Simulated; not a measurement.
# TiNi under changes of volume

One of the cells (13.340 Å³/atom); the others are scaled copies at fixed shape and fractional positions:

```xyz
2
Lattice="2.9881 0.0000 0.0000 0.0000 2.9881 0.0000 0.0000 0.0000 2.9881" Properties=species:S:1:pos:R:3 pbc="T T T"
Ni    0.0000    0.0000    0.0000
Ti    1.4940    1.4940    1.4940
```

The cell comes from a database or a generator and needn't be the stable form of this composition.

```yaml
Program: an electronic-structure code
Functional: LDA
Potentials_or_basis: all-electron LAPW, scalar-relativistic
Cutoff: 279 eV (chosen from the basis error)
Basis_error_allowed: 0.001 eV/atom
k_mesh: 9 × 9 × 9
Occupations: fermi-dirac, width 0.05 eV
Spin: collinear spin, ferromagnetic start
Starting_moments: "[1.0, 1.0] μB"
```

```tsv
volume (Å³/atom)	energy over the lowest point (meV/atom)	pressure (GPa)
12.539	0.00	2.0
12.806	0.22	-2.0
13.073	6.74	-5.6
13.340	18.91	-8.8
13.606	36.13	-11.6
13.873	57.87	-14.2
14.140	?	?
```

Q: What does the run at 14.140 Å³/atom give?

A: Energy over the lowest point 83.65 meV/atom; pressure -16.5 GPa.

Worked out: A Birch-Murnaghan fit of order 3 (a polynomial in V^(-2/3)) to the other rows has its minimum at 12.66 Å³/atom with B0 = V·E''(V) = 191 GPa and B' = 4.3. It gives 83.70 meV/atom at 14.140 Å³/atom, against the run's 83.65, and -dE/dV = -16.6 GPa, against -16.5.

Energies are extrapolated to zero smearing.

Caveats: the starting moments weren't kept.

Timing: 7 timed runs behind this (LDA single point; inputs of 2 atoms) needed 6.3 to 8.5 s of wall time each (median 6.8 s), on 2 threads of Intel Xeon 6975P-C (Granite Rapids). Launch command: `dft run input.yaml --threads 2 --pin off --max-ram 6144MiB --backend cpu --events-out ev --progress --plain --runs-dir out`. The hosts were shared, so the times are rough. The program was a development build.
